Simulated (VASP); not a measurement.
# LaAg under changes of volume

One of the cells (27.110 Å³/atom); the others are scaled copies at fixed shape and fractional positions:

```
La Ag
1.0
     3.78490    0.00000    0.00000
     0.00000    3.78490    0.00000
     0.00000    0.00000    3.78490
La Ag
1 1
Direct
  0.50000 0.50000 0.50000
  0.00000 0.00000 0.00000
```

| Quantity | Value |
| --- | --- |
| Program | VASP 6.6.1 |
| Functional | r2SCAN |
| Potentials or basis | VASP PAW PBE potentials, release 64 (La, Ag) |
| Cutoff | 520 eV |
| k mesh | 7 × 7 × 7 |
| Occupations | fermi-dirac, width 0.05 eV |
| Spin | no spin polarisation |

```tsv
volume (Å³/atom)	energy over the lowest point (meV/atom)	pressure (GPa)
24.984	54.91	7.0
25.516	34.45	5.4
26.047	19.24	3.8
27.110	2.46	1.3
27.642	0.00	0.2
28.173	?	?
```

**Question.** What does the run at 28.173 Å³/atom give?

**Answer.** Energy over the lowest point 0.97 meV/atom; pressure -0.8 GPa.

Worked out: A Birch-Murnaghan fit of order 3 (a polynomial in V^(-2/3)) to the other rows has its minimum at 27.75 Å³/atom, just outside them, with B0 = V·E''(V) = 53 GPa and B' = 4.4. It gives 0.99 meV/atom at 28.173 Å³/atom, against the run's 0.97, and -dE/dV = -0.8 GPa, against -0.8.

Energies are extrapolated to zero smearing.

Caveats: the PAW data sets were made with another functional, which shifts forces and pressure a little.

Time and hardware: 6 timed runs behind this (r2SCAN equation of state; inputs of 2 atoms) took 38 to 53 s of wall time each (median 41 s), on one MPI rank of AMD EPYC 9R45 (Zen 5). Launch command: `mpirun -np 1 vasp_std > vasp.out`. The hosts were shared, so the times are rough.
